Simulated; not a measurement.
# BaVO3 (Pm-3m): equation of state, part 2 of 2

Earlier steps stand in the parts before.

## Step 3: Single point, PBE, collinear spin, ferromagnetic start, 12.13 Å³/atom (volume scaled by 0.96)

File input.yaml:

```yaml
crystal:
  lattice:
    - [3.9286610371, 0.0, 0.0]
    - [0.0, 3.9286610371, 0.0]
    - [0.0, 0.0, 3.9286610371]
  atoms:
    - { symbol: Ba, position: [0.0, 0.0, 0.0] }
    - { symbol: V, position: [0.5, 0.5, 0.5], spin: 2.0 }
    - { symbol: O, position: [0.5, 0.5, 0.0] }
    - { symbol: O, position: [0.0, 0.5, 0.5] }
    - { symbol: O, position: [0.5, 0.0, 0.5] }
hamiltonian:
  xc: pbe
  pseudopotentials: { kind: paw }
magnetization:
  spin_polarized: true
kpoints:
  mp_grid: { grid: [7, 7, 7] }
scf:
  occupations: { method: fermi_dirac, width: 0.05 }
output:
  forces: true
  stress: true
  eigenvalues: true
  write_density: true
  write_potential: true
  elf: true
  volumetric_format: npy
```

Potentials or basis: built-in PAW.

Started as:

```console
dft run input.yaml --threads 2 --pin off --max-ram 5120MiB --backend cpu --events-out ev --progress --plain --runs-dir out
```

Wall time 5.9 s (2 threads of Intel Xeon at 2.70GHz, shared host); peak memory 0.42 GiB.

It converged, with:

```
Free energy            : -10570.1924 eV
Pressure               : 2.5 GPa
Band gap on the k mesh : none (metal or under the smearing width)
Net moment             : 0.00 μB per cell
Absolute moment        : 0.00 μB per cell
```

Caveat: the pressure holds a Pulay correction of +0.6 GPa for the finite cutoff; semilocal functionals often make such compounds metallic where correlation or magnetic order opens a gap, which also shifts bond lengths; the starting moments weren't kept.

## Step 4: Single point, PBE, collinear spin, ferromagnetic start, 12.38 Å³/atom (volume scaled by 0.98)

input.yaml: that of step 3 with these lines changed.

```diff
@@ -2,5 +2,5 @@
   lattice:
-    - [3.9286610371, 0.0, 0.0]
-    - [0.0, 3.9286610371, 0.0]
-    - [0.0, 0.0, 3.9286610371]
+    - [3.9557561074, 0.0, 0.0]
+    - [0.0, 3.9557561074, 0.0]
+    - [0.0, 0.0, 3.9557561074]
   atoms:
```

Started as:

```console
dft run input.yaml --threads 2 --pin off --max-ram 5120MiB --backend cpu --events-out ev --progress --plain --runs-dir out
```

Run time: 16 s. Hardware: 2 threads of Intel Xeon at 2.70GHz, shared host; peak memory 0.52 GiB.

The run converged. Its results:

```
Free energy            : -10570.1979 eV
Pressure               : -1.1 GPa
Band gap on the k mesh : none (metal or under the smearing width)
Net moment             : 0.00 μB per cell
Absolute moment        : 0.00 μB per cell
```

Caveat: the pressure holds a Pulay correction of +0.6 GPa for the finite cutoff; semilocal functionals often make such compounds metallic where correlation or magnetic order opens a gap, which also shifts bond lengths; the starting moments weren't kept.

## Step 5: Single point, PBE, collinear spin, ferromagnetic start, 12.63 Å³/atom

input.yaml: that of step 4 with these lines changed.

```diff
@@ -2,5 +2,5 @@
   lattice:
-    - [3.9557561074, 0.0, 0.0]
-    - [0.0, 3.9557561074, 0.0]
-    - [0.0, 0.0, 3.9557561074]
+    - [3.982485, 0.0, 0.0]
+    - [0.0, 3.982485, 0.0]
+    - [0.0, 0.0, 3.982485]
   atoms:
@@ -24,5 +24 @@
   eigenvalues: true
-  write_density: true
-  write_potential: true
-  elf: true
-  volumetric_format: npy
```

Potentials or basis: built-in PAW.

Started as:

```console
dft run input.yaml --threads 2 --pin off --max-ram 5120MiB --backend cpu --events-out ev --progress --plain --runs-dir out
```

Standard output:

```text
Warning: RAYON_NUM_THREADS=2 ignored (pool sized by the plan → 2); use --threads N
Engine: dft, x86_64-unknown-linux-gnu
Pseudopotentials: kind: paw
Pseudopotential: Ba, paw, valence charge 10, recommended cutoff 420 eV (normal), Ba.paw
Pseudopotential: V, paw, valence charge 13, recommended cutoff 420 eV (normal), V.paw
Pseudopotential: O, paw, valence charge 6, recommended cutoff 420 eV (normal), O.paw
Functional definition: PBE
  parameter kappa = 0.804
  parameter beta = 0.06672455060314922
  exchange = pbe_x(kappa = kappa, mu = beta*pi^2/3)
  correlation = pbe_c(beta = beta)
Crystal: 5 atoms, lattice volume = 63.163 Å³
Basis set: ecut = 420 eV, 1237 PW (Γ), exchange–correlation on 54×54×54 points (8 copies of the dense FFT grid, shifted against one another)
Bands: 27, of which v1, the nominal top of the filled ones, is band 21 counted from 1 (20 counted from 0)
Symmetry: 48 space group operations
Space group: Pm-3m (ITA 221), of the structure as read, at distance tolerance 4.0e-5 Å
Magnetic group: BNS 221.92 (UNI 1594), of the structure as read, at distance tolerance 4.0e-5 Å
k-points: 20 of 343
Non-local potential: Ba, projectors of the file, l = 0: 3, l = 1: 2, l = 2: 2, l = 3: 2
Non-local potential: V, projectors of the file, l = 0: 3, l = 1: 2, l = 2: 3, l = 3: 1
[... 35 lines left out ...]
E sigma→0 (E₀):  -10570.170008 eV
Entropy (-TS):   -0.012256 eV (-2.451 meV/atom)
Fermi energy:    12.102302 eV
--- Per-component energies (eV) ---
  E_band       = -174.729511
  E_kinetic    = 1029.095424
  E_local      = -2407.217105  (includes V_loc(G=0)·N_el)
  E_nonlocal   = 150.480818
  E_hartree    = 986.625798
  E_xc         = -522.162832
  E_vxc        = -586.532121  (∫ρ·V_xc dr)
  E_paw        = -6808.469495  (= ΣΔE_a)
  E_vpaw       = -333.814554  (= ΣTr[D̂ρ^β])
  E_aug_tail   = 0.007601  (compensation charges beyond the density's cutoff)
  E_ewald      = -2998.524088
  E_smearing   = -0.012256  (= −TS)
  E_closure    = 0.000000  (closes the sum)
  Σ components = -10570.176136   (vs F -10570.176136, Δ=0.00e0)
--- Forces (eV/Å), atoms counted from 1 ---
  atom   1  Ba    -0.00000000     0.00000000    -0.00000000
  atom   2  V      0.00000000     0.00000000     0.00000000
  atom   3  O      0.00000000     0.00000000     0.00000000
  atom   4  O      0.00000000     0.00000000     0.00000000
  atom   5  O     -0.00000000    -0.00000000    -0.00000000
  max |Σ_I F_I| component: 1.51e-28 eV/Å
--- Stress (GPa, compression-positive) ---
       -4.324342       0.000000      -0.000000
        0.000000      -4.324342       0.000000
       -0.000000       0.000000      -4.324342
  P = ⅓ Tr σ = -4.3243 GPa (-43.243 kbar)
--- Band table (eV; the first three rows and the last of 40) ---
  k-point 0 ↑: bands = ["-53.6416", "-27.4322", "-27.4322", "-27.4322", "-14.2062", "-6.6771", "-5.8981", "-5.8981", "0.5940", "0.5940", "0.5940", "7.7769", "7.7769", "7.7769", "9.1774", "9.1774", "9.1774", "10.1794", "10.1794", "10.1794", "11.3535", "11.3535", "11.3535", "13.1791", "13.1791", "15.6197", "15.6197"]
  k-point 1 ↑: bands = ["-53.6415", "-27.4360", "-27.4320", "-27.4320", "-14.1825", "-6.6902", "-5.9047", "-5.8919", "0.6293", "0.6293", "0.6796", "7.4386", "7.7246", "7.7246", "8.9367", "8.9367", "9.0168", "9.6820", "10.0055", "10.0055", "11.3694", "11.7676", "11.7676", "13.1801", "13.7325", "15.9757", "16.0029"]
  k-point 2 ↑: bands = ["-53.6414", "-27.4446", "-27.4316", "-27.4316", "-14.1279", "-6.7730", "-5.8778", "-5.8546", "0.7116", "0.7116", "0.8683", "6.7310", "7.5560", "7.5560", "8.5828", "8.5828", "8.6956", "8.9160", "9.7418", "9.7418", "11.4054", "12.4545", "12.4545", "13.1820", "14.5879", "16.7978", "16.9745"]
  k-point 19 ↓: bands = ["-53.6408", "-27.4493", "-27.4492", "-27.4492", "-13.9263", "-5.9223", "-5.8351", "-5.8351", "-0.0725", "-0.0725", "0.0404", "5.5909", "6.4223", "6.4223", "7.7270", "7.9068", "7.9068", "10.1428", "10.1428", "10.2192", "13.4728", "13.4754", "13.4754", "16.6815", "16.6815", "17.5675", "17.6053"]
```

Wall time 6 s (2 threads of Intel Xeon at 2.70GHz, shared host); peak memory 0.42 GiB.

Results:

| Property | Result |
| --- | --- |
| Free energy | -10570.1761 eV |
| Pressure | -4.3 GPa |
| Band gap on the k mesh | none (metal or under the smearing width) |
| Net moment | 0.00 μB per cell |
| Absolute moment | 0.00 μB per cell |

Caveat: the pressure holds a Pulay correction of +0.6 GPa for the finite cutoff; semilocal functionals often make such compounds metallic where correlation or magnetic order opens a gap, which also shifts bond lengths; the starting moments weren't kept.

## Step 6: Single point, PBE, collinear spin, ferromagnetic start, 12.89 Å³/atom (volume scaled by 1.02)

input.yaml: that of step 5 with these lines changed.

```diff
@@ -2,5 +2,5 @@
   lattice:
-    - [3.982485, 0.0, 0.0]
-    - [0.0, 3.982485, 0.0]
-    - [0.0, 0.0, 3.982485]
+    - [4.0088598415, 0.0, 0.0]
+    - [0.0, 4.0088598415, 0.0]
+    - [0.0, 0.0, 4.0088598415]
   atoms:
```

Potentials or basis: built-in PAW.

Started as:

```console
dft run input.yaml --threads 2 --pin off --max-ram 5120MiB --backend cpu --events-out ev --progress --plain --runs-dir out
```

Run time: 11 s. Hardware: 2 threads of Intel Xeon at 2.70GHz, shared host; peak memory 0.52 GiB.

It converged, with:

```yaml
Free_energy: -10570.1304 eV
Pressure: -7.2 GPa
Band_gap_on_the_k_mesh: none (metal or under the smearing width)
Net_moment: 0.00 μB per cell
Absolute_moment: 0.00 μB per cell
```

Caveat: the pressure holds a Pulay correction of +0.6 GPa for the finite cutoff; semilocal functionals often make such compounds metallic where correlation or magnetic order opens a gap, which also shifts bond lengths; the starting moments weren't kept.

## Step 7: Single point, PBE, collinear spin, ferromagnetic start, 13.14 Å³/atom (volume scaled by 1.04)

The moment here breaks from that of the other volumes: this run ended in another magnetic state.

input.yaml: that of step 6 with these lines changed.

```diff
@@ -2,5 +2,5 @@
   lattice:
-    - [4.0088598415, 0.0, 0.0]
-    - [0.0, 4.0088598415, 0.0]
-    - [0.0, 0.0, 4.0088598415]
+    - [4.0348921283, 0.0, 0.0]
+    - [0.0, 4.0348921283, 0.0]
+    - [0.0, 0.0, 4.0348921283]
   atoms:
```

Started as:

```console
dft run input.yaml --threads 2 --pin off --max-ram 5120MiB --backend cpu --events-out ev --progress --plain --runs-dir out
```

It took 4.9 s on 2 threads of Intel Xeon at 2.70GHz, shared host; peak memory 0.42 GiB.

It converged, with:

| Quantity | Value |
| --- | --- |
| Free energy | -10570.0449 eV |
| Pressure | -8.6 GPa |
| Band gap on the k mesh | none (metal or under the smearing width) |
| Net moment | 0.88 μB per cell |
| Absolute moment | 1.02 μB per cell |
| Site moments | Ba -0.00; V +0.74; O -0.02 μB |

Caveat: the pressure holds a Pulay correction of +0.6 GPa for the finite cutoff; semilocal functionals often make such compounds metallic where correlation or magnetic order opens a gap, which also shifts bond lengths.

## Step 8: Single point, PBE, collinear spin, ferromagnetic start, 13.39 Å³/atom (volume scaled by 1.06)

The moment here breaks from that of the other volumes: this run ended in another magnetic state.

input.yaml: that of step 7 with these lines changed.

```diff
@@ -2,5 +2,5 @@
   lattice:
-    - [4.0348921283, 0.0, 0.0]
-    - [0.0, 4.0348921283, 0.0]
-    - [0.0, 0.0, 4.0348921283]
+    - [4.0605927711, 0.0, 0.0]
+    - [0.0, 4.0605927711, 0.0]
+    - [0.0, 0.0, 4.0605927711]
   atoms:
```

Started as:

```console
dft run input.yaml --threads 2 --pin off --max-ram 5120MiB --backend cpu --events-out ev --progress --plain --runs-dir out
```

Wall time 4.8 s (2 threads of Intel Xeon at 2.70GHz, shared host); peak memory 0.43 GiB.

It converged, with:

- Free energy: -10569.9678 eV
- Pressure: -10.9 GPa
- Band gap on the k mesh: none (metal or under the smearing width)
- Net moment: 0.91 μB per cell
- Absolute moment: 1.08 μB per cell
- Site moments: Ba -0.00; V +0.78; O -0.02 μB

Caveat: the pressure holds a Pulay correction of +0.5 GPa for the finite cutoff; semilocal functionals often make such compounds metallic where correlation or magnetic order opens a gap, which also shifts bond lengths.

## Step 9: Equation of state, PBE, collinear spin, ferromagnetic start

Potentials or basis: built-in PAW.

No new run: the results of the series are fitted here.

Results:

* Equilibrium volume: 12.29 Å³/atom
* Bulk modulus: 190 GPa
* Pressure derivative of the bulk modulus: 6.6 (rough: it moves with the points fitted)

Energy against volume, from the lowest point:
| volume (Å³/atom) | energy (meV/atom) |
| --- | --- |
| 11.875 | 8.12 |
| 12.127 | 1.10 |
| 12.380 | 0.00 |
| 12.633 | 4.35 |
| 12.885 | 13.50 |
| 13.138 | 30.61 |
| 13.391 | 46.03 |

Caveat: the fit is doubtful: noisy points or a state that changes with volume. Spin-orbit coupling is left out, which matters for the levels of Ba.
